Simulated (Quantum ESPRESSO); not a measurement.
# TiNi (Pm-3m) in Quantum ESPRESSO: notebook, part 2 of 2

Quantum ESPRESSO 7.5.

**4. Relaxation of cell and atoms, PBEsol+D3(BJ), collinear spin, ferromagnetic start**

The input, run.py:

```python
import numpy as np
from ase.calculators.espresso import Espresso, EspressoProfile
from ase.io import read

atoms = read('TiNi.cif')
atoms.set_initial_magnetic_moments([1.0, 1.0])

input_data = {
    'control': {'calculation': 'scf', 'prefix': 'pwscf', 'outdir': './tmp', 'tprnfor': True, 'tstress': True, 'disk_io': 'low'},
    'system': {'ecutwfc': 45.0, 'ecutrho': 360.0, 'nbnd': 25, 'occupations': 'smearing', 'smearing': 'fd', 'degauss': 0.00367493, 'nspin': 2, 'vdw_corr': 'grimme-d3', 'dftd3_version': 4},
    'electrons': {'conv_thr': 4e-10, 'electron_maxstep': 120, 'mixing_beta': 0.3},
}
pseudopotentials = {'Ti': 'ti_pbesol_v1.4.uspp.F.UPF', 'Ni': 'ni_pbesol_v1.4.uspp.F.UPF'}
profile = EspressoProfile(command='mpirun -n 2 pw.x -nk 2', pseudo_dir='pseudo')
dft = Espresso(profile=profile, input_data=input_data, pseudopotentials=pseudopotentials, kpts=(9, 9, 9), koffset=(0, 0, 0))
atoms.calc = dft

from ase.optimize import FIRE
from ase.filters import FrechetCellFilter
done = FIRE(FrechetCellFilter(atoms), trajectory='opt.traj').run(fmax=0.02, steps=30)
print('converged', done)
print('cell (A)', np.round(atoms.cell.cellpar(), 5))
print(f'energy {atoms.get_potential_energy():.8f} eV')
print('forces (eV/A)')
print(np.round(atoms.get_forces(), 6))
print('stress (eV/A^3, Voigt)')
print(np.round(atoms.get_stress(), 8))
print(f'Fermi level {dft.get_fermi_level():.4f} eV')
```

The input, TiNi.cif:

```cif
data_TiNi
_cell_length_a 2.98806613
_cell_length_b 2.98806613
_cell_length_c 2.98806613
_cell_angle_alpha 90.00000000
_cell_angle_beta 90.00000000
_cell_angle_gamma 90.00000000
_space_group_name_H-M_alt 'P1'
_space_group_name_Hall 'P 1'
_space_group_IT_number 1
loop_
_space_group_symop_operation_xyz
'x,y,z'
loop_
_atom_site_label
_atom_site_type_symbol
_atom_site_symmetry_multiplicity
_atom_site_Wyckoff_symbol
_atom_site_fract_x
_atom_site_fract_y
_atom_site_fract_z
_atom_site_occupancy
Ni1 Ni 1 a 0.0000000000 0.0000000000 0.0000000000 1
Ti1 Ti 1 a 0.5000000000 0.5000000000 0.5000000000 1
```

On the command line:

```bash
$ OMP_NUM_THREADS=1 python run.py
```

It converged, with:

| Item | Value |
| --- | --- |
| Free energy | -6290.7116 eV |
| Relaxed volume | 12.70 Å³/atom |
| Relaxed cell | a = 2.939 Å, b = 2.939 Å, c = 2.939 Å, α = 90.00°, β = 90.00°, γ = 90.00° |
| Space group after relaxing (to 0.05 Å) | Pm-3m (No. 221) |
| Energy gained by relaxing | 16.5 meV/atom |
| Ionic steps | 9 |
| Pressure after relaxing | 0.1 GPa |
| Band gap on the k mesh | none (metal or under the smearing width) |
| Net moment | 0.00 μB per cell |
| Absolute moment | 0.00 μB per cell |
| Valence electrons inside the program's atomic spheres | Ni 16.94; Ti 9.97 |

Step by step:
```tsv
step	energy change (eV)	largest force (eV/Å)	pressure (GPa)	volume (Å³)
1	0.0000	0.0000	-8.30	26.68
2	-0.0126	0.0000	-6.68	26.40
3	-0.0277	0.0000	-3.57	25.92
4	-0.0328	0.0000	0.63	25.33
5	-0.0328	0.0000	0.58	25.33
6	-0.0328	0.0000	0.55	25.34
7	-0.0329	0.0000	0.43	25.36
8	-0.0329	0.0000	0.31	25.37
9	-0.0330	0.0000	0.15	25.39
```

Final structure:
```xyz
2
Lattice="2.9392 0.0000 0.0000 0.0000 2.9392 0.0000 0.0000 0.0000 2.9392" Properties=species:S:1:pos:R:3 pbc="T T T"
Ni    0.0000    0.0000    0.0000
Ti    1.4696    1.4696    1.4696
```

Levels at points of the mesh, in eV from the Fermi level:
Spin up:
| k point | band 12 | band 13 | band 14 | band 15 | band 16 | band 17 | band 18 | band 19 |
| --- | --- | --- | --- | --- | --- | --- | --- | --- |
| (0.00, 0.00, 0.00) | -2.15 | -2.15 | -2.15 | 0.46 | 0.46 | 2.79 | 2.79 | 2.79 |
Spin down:
| k point | band 12 | band 13 | band 14 | band 15 | band 16 | band 17 | band 18 | band 19 |
| --- | --- | --- | --- | --- | --- | --- | --- | --- |
| (0.00, 0.00, 0.00) | -2.15 | -2.15 | -2.15 | 0.46 | 0.46 | 2.79 | 2.79 | 2.79 |

Caveat: pairwise dispersion overbinds metals, which lowers pressure and volume.

**5. Relaxation of cell and atoms, PBEsol+rVV10, collinear spin, ferromagnetic start**

Changes to run.py since step 4:

```diff
@@ -9,3 +9,3 @@
     'control': {'calculation': 'scf', 'prefix': 'pwscf', 'outdir': './tmp', 'tprnfor': True, 'tstress': True, 'disk_io': 'low'},
-    'system': {'ecutwfc': 45.0, 'ecutrho': 360.0, 'nbnd': 25, 'occupations': 'smearing', 'smearing': 'fd', 'degauss': 0.00367493, 'nspin': 2, 'vdw_corr': 'grimme-d3', 'dftd3_version': 4},
+    'system': {'ecutwfc': 45.0, 'ecutrho': 360.0, 'nbnd': 25, 'input_dft': 'sla+pw+psx+psc+vv10', 'occupations': 'smearing', 'smearing': 'fd', 'degauss': 0.00367493, 'nspin': 2},
     'electrons': {'conv_thr': 4e-10, 'electron_maxstep': 120, 'mixing_beta': 0.3},
@@ -17,5 +17,5 @@
 
-from ase.optimize import FIRE
+from ase.optimize import LBFGS
 from ase.filters import FrechetCellFilter
-done = FIRE(FrechetCellFilter(atoms), trajectory='opt.traj').run(fmax=0.02, steps=30)
+done = LBFGS(FrechetCellFilter(atoms), trajectory='opt.traj').run(fmax=0.02, steps=30)
 print('converged', done)
```

TiNi.cif is that of step 4.

On the command line:

```bash
$ OMP_NUM_THREADS=1 python run.py
```

It converged, with:

| Property | Result |
| --- | --- |
| Free energy | -6287.5683 eV |
| Relaxed volume | 12.80 Å³/atom |
| Relaxed cell | a = 2.948 Å, b = 2.948 Å, c = 2.948 Å, α = 90.00°, β = 90.00°, γ = 90.00° |
| Space group after relaxing (to 0.05 Å) | Pm-3m (No. 221) |
| Energy gained by relaxing | 11.0 meV/atom |
| Ionic steps | 3 |
| Pressure after relaxing | 0.2 GPa |
| Band gap on the k mesh | none (metal or under the smearing width) |
| Net moment | 0.00 μB per cell |
| Absolute moment | 0.00 μB per cell |
| Valence electrons inside the program's atomic spheres | Ni 16.94; Ti 9.97 |

The path:
```tsv
step	energy change (eV)	largest force (eV/Å)	pressure (GPa)	volume (Å³)
1	0.0000	0.0000	-6.85	26.68
2	-0.0116	0.0000	-4.86	26.35
3	-0.0221	0.0000	0.19	25.61
```

Final structure:
```
CELL_PARAMETERS angstrom
2.94760 0.00000 0.00000
0.00000 2.94760 0.00000
0.00000 0.00000 2.94760
ATOMIC_POSITIONS crystal
Ni 0.00000 0.00000 0.00000
Ti 0.50000 0.50000 0.50000
```

Levels at points of the mesh, in eV from the Fermi level:
Spin up:
```csv
k point,band 12,band 13,band 14,band 15,band 16,band 17,band 18,band 19
"(0.00, 0.00, 0.00)",-2.12,-2.12,-2.12,0.46,0.46,2.78,2.78,2.78
```
Spin down:
```
           k point  band 11  band 12  band 13  band 14  band 15  band 16  band 17  band 18  band 19  band 20
(0.00, 0.00, 0.00)    -4.18    -2.12    -2.12    -2.12     0.46     0.46     2.78     2.78     2.78     8.85
```

Caveat: rVV10's parameter b was fitted to another functional; pairwise dispersion overbinds metals, which lowers pressure and volume.

**6. Relaxation of cell and atoms, PBEsol+D4, collinear spin, ferromagnetic start**

The input, run.py:

```python
import numpy as np
from ase.calculators.espresso import Espresso, EspressoProfile
from ase.io import read

atoms = read('TiNi.cif')
atoms.set_initial_magnetic_moments([1.0, 1.0])

input_data = {
    'control': {'calculation': 'scf', 'prefix': 'pwscf', 'outdir': './tmp', 'tprnfor': True, 'tstress': True, 'disk_io': 'low'},
    'system': {'ecutwfc': 45.0, 'ecutrho': 360.0, 'nbnd': 25, 'occupations': 'smearing', 'smearing': 'fd', 'degauss': 0.00367493, 'nspin': 2},
    'electrons': {'conv_thr': 4e-10, 'electron_maxstep': 120, 'mixing_beta': 0.3},
}
pseudopotentials = {'Ti': 'ti_pbesol_v1.4.uspp.F.UPF', 'Ni': 'ni_pbesol_v1.4.uspp.F.UPF'}
profile = EspressoProfile(command='mpirun -n 2 pw.x -nk 2', pseudo_dir='pseudo')
dft = Espresso(profile=profile, input_data=input_data, pseudopotentials=pseudopotentials, kpts=(9, 9, 9), koffset=(0, 0, 0))
from ase.calculators.mixing import SumCalculator
from dftd4.ase import DFTD4
d4 = DFTD4(method='pbesol')
atoms.calc = SumCalculator([dft, d4])

from ase.optimize import BFGS
from ase.filters import FrechetCellFilter
done = BFGS(FrechetCellFilter(atoms), trajectory='opt.traj').run(fmax=0.02, steps=30)
print('converged', done)
print('cell (A)', np.round(atoms.cell.cellpar(), 5))
print(f'energy {atoms.get_potential_energy():.8f} eV')
print('forces (eV/A)')
print(np.round(atoms.get_forces(), 6))
print('stress (eV/A^3, Voigt)')
print(np.round(atoms.get_stress(), 8))
print(f'Fermi level {dft.get_fermi_level():.4f} eV')
print(f'D4 part {d4.get_potential_energy(atoms):.8f} eV')
atoms.write('final.traj')
```

TiNi.cif is that of step 5.

Potentials or basis: GBRV 1.5 PBEsol.

On the command line:

```bash
$ OMP_NUM_THREADS=1 python run.py
```

Output:

```text
Step          Energy          fmax
BFGS:    0    -6290.083455        0.429916
BFGS:    1    -6290.090006        0.302692
BFGS:    2    -6290.096031        0.005212
converged True
cell (A) [ 2.95722  2.95722  2.95722 90.      90.      90.     ]
energy -6290.09603124 eV
forces (eV/A)
[[ 0.  0. -0.]
 [ 0. -0. -0.]]
stress (eV/A^3, Voigt)
[-0.00040308 -0.00040308 -0.00040308 -0.          0.         -0.        ]
Fermi level 16.8684 eV
D4 part -0.37648348 eV
```

espresso.pwi:

```text
&CONTROL
   calculation      = 'scf'
   tstress          = .true.
   tprnfor          = .true.
   outdir           = './tmp'
   prefix           = 'pwscf'
   disk_io          = 'low'
   pseudo_dir       = 'pseudo'
/
&SYSTEM
   nbnd             = 25
   ecutwfc          = 45.0
   ecutrho          = 360.0
   occupations      = 'smearing'
   degauss          = 0.00367493
   smearing         = 'fd'
   nspin            = 2
   starting_magnetization(1) = 1.0
   starting_magnetization(2) = 1.0
   ntyp             = 2
   nat              = 2
   ibrav            = 0
/
&ELECTRONS
   electron_maxstep = 120
   conv_thr         = 4e-10
   mixing_beta      = 0.3
/
&IONS
/
&CELL
/
&FCP
/
&RISM
/
ATOMIC_SPECIES
Ni  58.6934 ni_pbesol_v1.4.uspp.F.UPF
Ti  47.867 ti_pbesol_v1.4.uspp.F.UPF

K_POINTS automatic
9 9 9  0 0 0

CELL_PARAMETERS angstrom
2.95721943664348 -0.00000000000000 -0.00000000000000
0.00000000000000 2.95721943664348 0.00000000000000
-0.00000000000000 0.00000000000000 2.95721943664348

ATOMIC_POSITIONS angstrom
Ni  0.0000000000 -0.0000000000 -0.0000000000  
Ti  1.4786097183 1.4786097183 1.4786097183
```

espresso.pwo:

```text
This program is part of the open-source Quantum ESPRESSO suite
     for quantum simulation of materials; please cite
         "P. Giannozzi et al., J. Phys.:Condens. Matter 21 395502 (2009);
         "P. Giannozzi et al., J. Phys.:Condens. Matter 29 465901 (2017);
         "P. Giannozzi et al., J. Chem. Phys. 152 154105 (2020);
     in publications or presentations arising from this work. More details at

Warning: card &CELL ignored
Warning: card &FCP ignored
Warning: card &RISM ignored

     Message from routine setup:
[... 7 lines left out ...]
     --------------------
     sticks:   dense  smooth     PW     G-vecs:    dense   smooth      PW
     Sum         885     437    145                20005     7123    1309

     Using Slab Decomposition

     bravais-lattice index     =            0
     lattice parameter (alat)  =       5.5883  a.u.
     unit-cell volume          =     174.5208 (a.u.)^3
     number of atoms/cell      =            2
     number of atomic types    =            2
     number of electrons       =        30.00
     number of Kohn-Sham states=           25
     kinetic-energy cutoff     =      45.0000  Ry
     charge density cutoff     =     360.0000  Ry
     scf convergence threshold =      4.0E-10
     mixing beta               =       0.3000
     number of iterations used =            8  plain     mixing
     Exchange-correlation= SLA  PW   PSX  PSC
                           (   1   4  10   8   0   0   0)

     celldm(1)=   5.588335  celldm(2)=   0.000000  celldm(3)=   0.000000
     celldm(4)=   0.000000  celldm(5)=   0.000000  celldm(6)=   0.000000

     crystal axes: (cart. coord. in units of alat)
               a(1) = (   1.000000  -0.000000  -0.000000 )
               a(2) = (   0.000000   1.000000   0.000000 )
               a(3) = (  -0.000000   0.000000   1.000000 )

     reciprocal axes: (cart. coord. in units 2 pi/alat)
               b(1) = (  1.000000 -0.000000  0.000000 )
               b(2) = (  0.000000  1.000000  0.000000 )
               b(3) = (  0.000000 -0.000000  1.000000 )

     PseudoPot. # 1 for Ni read from file:
     ni_pbesol_v1.4.uspp.F.UPF
     Pseudo is Ultrasoft + core correction, Zval = 18.0
     Generated by new atomic code, or converted to UPF format
     Using radial grid of  865 points,  6 beta functions with:
                l(1) =   0
                l(2) =   0
                l(3) =   1
                l(4) =   1
                l(5) =   2
                l(6) =   2
     Q(r) pseudized with 10 coefficients,  rinner =    0.980   0.980   0.980
                                                       0.980   0.980

     PseudoPot. # 2 for Ti read from file:
     ti_pbesol_v1.4.uspp.F.UPF
     Pseudo is Ultrasoft + core correction, Zval = 12.0
     Generated by new atomic code, or converted to UPF format
     Using radial grid of  851 points,  6 beta functions with:
                l(1) =   0
                l(2) =   0
                l(3) =   1
                l(4) =   1
                l(5) =   2
                l(6) =   2
     Q(r) pseudized with  6 coefficients,  rinner =    1.000   1.000   1.000
                                                       1.000   1.000

     atomic species   valence    mass     pseudopotential
     Ni               18.00    58.69340     Ni( 1.00)
     Ti               12.00    47.86700     Ti( 1.00)

     Starting magnetic structure
     atomic species   magnetization
     Ni              0.056
     Ti              0.083

     48 Sym. Ops., with inversion, found

   Cartesian axes

     site n.     atom                  positions (alat units)
         1        Ni     tau(   1) = (   0.0000000  -0.0000000  -0.0000000  )
         2        Ti     tau(   2) = (   0.5000000   0.5000000   0.5000000  )

     number of k points=    35  Fermi-Dirac smearing, width (Ry)=  0.0037
                       cart. coord. in units 2pi/alat
        k(    1) = (   0.0000000   0.0000000   0.0000000), wk =   0.0013717
        k(    2) = (   0.0000000   0.0000000   0.1111111), wk =   0.0082305
        k(    3) = (   0.0000000   0.0000000   0.2222222), wk =   0.0082305
        k(    4) = (   0.0000000   0.0000000   0.3333333), wk =   0.0082305
        k(    5) = (   0.0000000   0.0000000   0.4444444), wk =   0.0082305
        k(    6) = (   0.0000000   0.1111111   0.1111111), wk =   0.0164609
[... 27 lines left out ...]
        k(   34) = (   0.3333333   0.4444444   0.4444444), wk =   0.0329218
        k(   35) = (   0.4444444   0.4444444   0.4444444), wk =   0.0109739

     Dense  grid:    20005 G-vectors     FFT dimensions: (  36,  36,  36)

     Smooth grid:     7123 G-vectors     FFT dimensions: (  24,  24,  24)

     Check: negative core charge=   -0.000015
     Generating pointlists ...
     new r_m :   0.3572 (alat units)  1.9964 (a.u.) for type    1
     new r_m :   0.3572 (alat units)  1.9964 (a.u.) for type    2

     Initial potential from superposition of free atoms

     starting charge      27.0000, renormalised to      30.0000

     negative rho (up, down):  4.652E-04 3.936E-04
     Starting wfcs are   23 randomized atomic wfcs +    2 random wfcs

     Self-consistent Calculation

     iteration #  1     ecut=    45.00 Ry     beta= 0.30
     Davidson diagonalization with overlap
     ethr =  1.00E-02,  avg # of iterations =  5.0

     negative rho (up, down):  1.954E-04 1.806E-04
[... 283 lines left out ...]
     iteration # 25     ecut=    45.00 Ry     beta= 0.30
     Davidson diagonalization with overlap
     ethr =  1.48E-12,  avg # of iterations =  1.5

     negative rho (up, down):  3.134E-04 3.134E-04

     Magnetic moment per site  (integrated on atomic sphere of radius R)
     atom   1 (R=0.357)  charge= 16.9503  magn=  0.0001
     atom   2 (R=0.357)  charge=  9.9763  magn=  0.0000

     End of self-consistent calculation

 ------ SPIN UP ------------

          k = 0.0000 0.0000 0.0000 (   895 PWs)   bands (ev):

   -86.5096 -47.0455 -47.0455 -47.0455 -39.9832 -16.1834 -16.1834 -16.1834
     8.8237  12.7505  12.7505  14.7657  14.7657  14.7657  17.3216  17.3216
    19.5957  19.5957  19.5957  25.6846  25.6846  25.6846  32.3341  32.3341
    36.0409
[... 234 lines left out ...]
   -86.5068 -47.0583 -47.0583 -47.0583 -39.8814 -16.4284 -16.4281 -16.4281
    13.7951  13.9008  13.9008  14.5096  14.5371  14.5371  15.6854  15.6854
    19.9712  19.9712  23.3560  23.8425  24.8950  24.8950  27.2293  27.2293
    27.8646

 ------ SPIN DOWN ----------

          k = 0.0000 0.0000 0.0000 (   895 PWs)   bands (ev):

   -86.5095 -47.0454 -47.0454 -47.0454 -39.9832 -16.1833 -16.1833 -16.1833
     8.8238  12.7506  12.7506  14.7657  14.7657  14.7657  17.3216  17.3216
    19.5958  19.5958  19.5958  25.6847  25.6847  25.6847  32.3341  32.3341
    36.0409
[... 234 lines left out ...]
   -86.5068 -47.0582 -47.0582 -47.0582 -39.8814 -16.4284 -16.4280 -16.4280
    13.7951  13.9009  13.9009  14.5097  14.5372  14.5372  15.6855  15.6855
    19.9712  19.9712  23.3561  23.8425  24.8951  24.8951  27.2293  27.2293
    27.8647

     the Fermi energy is    16.8684 ev

!    total energy              =    -462.28590055 Ry
     estimated scf accuracy    <          2.5E-10 Ry
     smearing contrib. (-TS)   =      -0.00209013 Ry
     internal energy E=F+TS    =    -462.28381042 Ry

     The total energy is F=E-TS. E is the sum of the following terms:
     one-electron contribution =    -251.03425474 Ry
     hartree contribution      =     141.46660773 Ry
     xc contribution           =     -53.11143112 Ry
     ewald contribution        =    -299.60473230 Ry

     total magnetization       =     0.00 Bohr mag/cell
     absolute magnetization    =     0.00 Bohr mag/cell

     convergence has been achieved in  25 iterations

     negative rho (up, down):  3.134E-04 3.134E-04

     Forces acting on atoms (cartesian axes, Ry/au):

     atom    1 type  1   force =     0.00000000    0.00000000    0.00000000
     atom    2 type  2   force =     0.00000000    0.00000000    0.00000000

     Total force =     0.000000     Total SCF correction =     0.000000

     Computing stress (Cartesian axis) and pressure

     negative rho (up, down):  3.134E-04 3.134E-04
          total   stress  (Ry/bohr**3)                   (kbar)     P=       21.91
   0.00014892   0.00000000   0.00000000           21.91        0.00        0.00
   0.00000000   0.00014892   0.00000000            0.00       21.91        0.00
   0.00000000   0.00000000   0.00014892            0.00        0.00       21.91

=------------------------------------------------------------------------------=
   JOB DONE.
=------------------------------------------------------------------------------=
```

What came out:

```
Free energy                                           : -6290.0966 eV
Relaxed volume                                        : 12.93 Å³/atom
Relaxed cell                                          : a = 2.957 Å, b = 2.957 Å, c = 2.957 Å, α = 90.00°, β = 90.00°, γ = 90.00°
Space group after relaxing (to 0.05 Å)                : Pm-3m (No. 221)
Energy gained by relaxing                             : 6.3 meV/atom
Ionic steps                                           : 3
Pressure after relaxing                               : 0.1 GPa
Band gap on the k mesh                                : none (metal or under the smearing width)
Net moment                                            : 0.00 μB per cell
Absolute moment                                       : 0.00 μB per cell
Valence electrons inside the program's atomic spheres : Ni 16.95; Ti 9.98
Dispersion energy per atom                            : -0.188 eV
```

Step by step:
| step | energy change (eV) | largest force (eV/Å) | pressure (GPa) | volume (Å³) |
| --- | --- | --- | --- | --- |
| 1 | 0.0000 | 0.0000 | -5.16 | 26.68 |
| 2 | -0.0066 | 0.0000 | -3.67 | 26.43 |
| 3 | -0.0126 | 0.0000 | 0.06 | 25.86 |

Final structure:
```xyz
2
Lattice="2.9572 0.0000 0.0000 0.0000 2.9572 0.0000 0.0000 0.0000 2.9572" Properties=species:S:1:pos:R:3 pbc="T T T"
Ni    0.0000    0.0000    0.0000
Ti    1.4786    1.4786    1.4786
```

Caveat: pairwise dispersion overbinds metals, which lowers pressure and volume.

**7. The runs side by side**

| level | ASE optimiser | rVV10 parameter b | dispersion computed by | gap on the mesh (eV) | pressure (GPa) | moment (μB) | relaxed volume (Å³/atom) |
| --- | --- | --- | --- | --- | --- | --- | --- |
| PBEsol | BFGS | - | - | none | 0.0 | 0.00 | 13.09 |
| PBEsol+D3 | FIRE | - | - | none | 0.2 | 0.00 | 12.78 |
| PBEsol+D3(BJ) | FIRE | - | - | none | 0.1 | 0.00 | 12.70 |
| PBEsol+rVV10 | LBFGS | 6.3 | - | none | 0.2 | 0.00 | 12.80 |
| PBEsol+D4 | BFGS | - | dftd4 4.3.1 through ASE | none | 0.1 | 0.00 | 12.93 |

Alike in all rows: task relaxation of cell and atoms; potentials or basis GBRV 1.5 PBEsol; spin collinear, ferromagnetic start; cell relaxed; k mesh 9 × 9 × 9; cutoff (eV) 612; smearing fermi-dirac 0.05 eV.

Caveats: pairwise dispersion overbinds metals, which lowers pressure and volume (some runs); rVV10's parameter b was fitted to another functional (some runs).

Absolute energies hang on the potentials; compare differences alone.
